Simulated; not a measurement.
Method: DFT PBE, scalar-relativistic, plane waves, PAW. Settings: cutoff 420 eV, Γ-centred meshes no coarser than 0.19 Å⁻¹ for metals and 0.3 Å⁻¹ for insulators (2π included), Gaussian smearing.

These are static lattice energies at zero pressure. The comparison covers the computed candidates alone. For metals, differences of a few meV/atom aren't resolved. No run is spin-polarised.

6 distinct structures were compared, and only named types are asked about.

(1) Which is lower for Na3Cl, the A15 or the Cu3Au (L1_2) structure, and by how much?

(2) Which is lower for Na3Cl, the BiF3 (D0_3) or the Cu3Au (L1_2) structure, and by how much?

(3) Which is lower for Na3Cl, the A15 or the ReO3 structure, and by how much?

Results:

(1) The Cu3Au (L1_2) structure, by 153 meV/atom. It takes 28.9 Å³/atom against 31.4.

(2) The Cu3Au (L1_2) structure, by 136 meV/atom. It takes 28.9 Å³/atom against 31.2.

(3) The ReO3 structure, by 138 meV/atom. It takes 43.1 Å³/atom against 31.4.

Cost: 8 of the runs behind this (inputs of 2 to 8 atoms) took 20 s to 2.8 min of wall time each (median 25 s), on one thread of Intel Xeon Platinum 8488C (Sapphire Rapids), where recorded. Some hosts were shared, and the program was a development build.
